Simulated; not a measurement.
**Does relaxation matter for the field gradients of VPO5?**

Start: a structure deposited in the COD.

```cif
data_VPO5
_symmetry_space_group_name_H-M 'Pnma'
_symmetry_Int_Tables_number 62
_cell_length_a 7.7700
_cell_length_b 6.1430
_cell_length_c 6.9650
_cell_angle_alpha 90.000
_cell_angle_beta 90.000
_cell_angle_gamma 90.000
loop_
_atom_site_label
_atom_site_type_symbol
_atom_site_symmetry_multiplicity
_atom_site_Wyckoff_symbol
_atom_site_fract_x
_atom_site_fract_y
_atom_site_fract_z
V V 4 c 0.1735 0.2500 0.2307
P P 4 c 0.8831 0.2500 0.8783
O9 O 4 c 0.3594 0.2500 0.1442
O13 O 4 c 0.7235 0.2500 0.0091
O17 O 8 d 0.1228 0.5494 0.2511
O25 O 4 c 0.0469 0.2500 0.9970
```

One atom of each set is listed.

All values are calculated (DFT, PBE, plane waves and PAW, scalar-relativistic, 420 eV cutoff, Γ-centred 3×4×3 k-points, Fermi–Dirac smearing 0.02 eV), not measured.

The largest force at the start is 0.90 eV/Å. Relaxing the ions at fixed cell moves them by 0.074 Å at most (atom 12, O) and 0.051 Å rms. End positions:

V (0.1704, 0.2500, 0.2375)
P (0.8834, 0.2500, 0.8752)
O9 (0.3600, 0.2500, 0.1548)
O13 (0.7179, 0.2500, 0.0021)
O17 (0.1193, 0.5494, 0.2569)
O25 (0.0480, 0.2500, 0.9972)

```json
{"site": "V", "moved (Å)": "0.053", "first shell before": "5 O at 1.57–1.90 Å", "first shell after": "5 O at 1.58–1.92 Å", "V_zz before (10²¹ V/m²)": "1.27", "η before": "0.52"}
{"site": "P", "moved (Å)": "0.021", "first shell before": "4 O at 1.52–1.54 Å", "first shell after": "4 O at 1.54–1.56 Å", "V_zz before (10²¹ V/m²)": "1.20", "η before": "0.72"}
{"site": "O9", "moved (Å)": "0.074", "first shell before": "1 V at 1.57 Å", "first shell after": "1 V at 1.58 Å", "V_zz before (10²¹ V/m²)": "-1.76", "η before": "0.24"}
{"site": "O13", "moved (Å)": "0.066", "first shell before": "1 P at 1.54 Å, 1 V at 1.85 Å, angle 138°", "first shell after": "1 P at 1.56 Å, 1 V at 1.85 Å, angle 136°", "V_zz before (10²¹ V/m²)": "9.06", "η before": "0.07"}
{"site": "O17", "moved (Å)": "0.049", "first shell before": "1 P at 1.53 Å, 1 V at 1.89 Å, angle 138°", "first shell after": "1 P at 1.54 Å, 1 V at 1.89 Å, angle 138°", "V_zz before (10²¹ V/m²)": "9.76", "η before": "0.29"}
{"site": "O25", "moved (Å)": "0.009", "first shell before": "1 P at 1.52 Å, 1 V at 1.90 Å, angle 154°", "first shell after": "1 P at 1.54 Å, 1 V at 1.92 Å, angle 153°", "V_zz before (10²¹ V/m²)": "9.76", "η before": "0.02"}
```

Problem. What are V_zz and η after the relaxation?

Solution. 

| site | V_zz after | η after | change of V_zz |
| --- | --- | --- | --- |
| V | 1.50 | 0.20 | +0.23 |
| P | 1.25 | 0.67 | +0.05 |
| O9 | -1.62 | 0.39 | +0.14 |
| O13 | 9.34 | 0.01 | +0.28 |
| O17 | 9.92 | 0.31 | +0.16 |
| O25 | 10.15 | 0.06 | +0.39 |

The largest change of V_zz is on O25, from 9.76 to 10.15. The whole tensor moves most on O13, by 0.83 along its most changed direction. In per cent, |V_zz| changes by +18 on V, +4 on P, -8 to +4 on O (all sites that start above 0.5). Where |V_zz| stays above 0.1, η moves most on V, from 0.52 to 0.20.

Run times: of two timed runs behind this (inputs of 28 atoms), the shorter took 67 s of wall time and the longer 3.5 min, on one thread of Arm Neoverse V2. Launch command: `dft run input.yaml --threads 1 --pin off --max-ram 3072MiB --backend cpu --events-out ev --progress --plain --runs-dir out`. The hosts were shared, so the times are rough. The program was a development build.
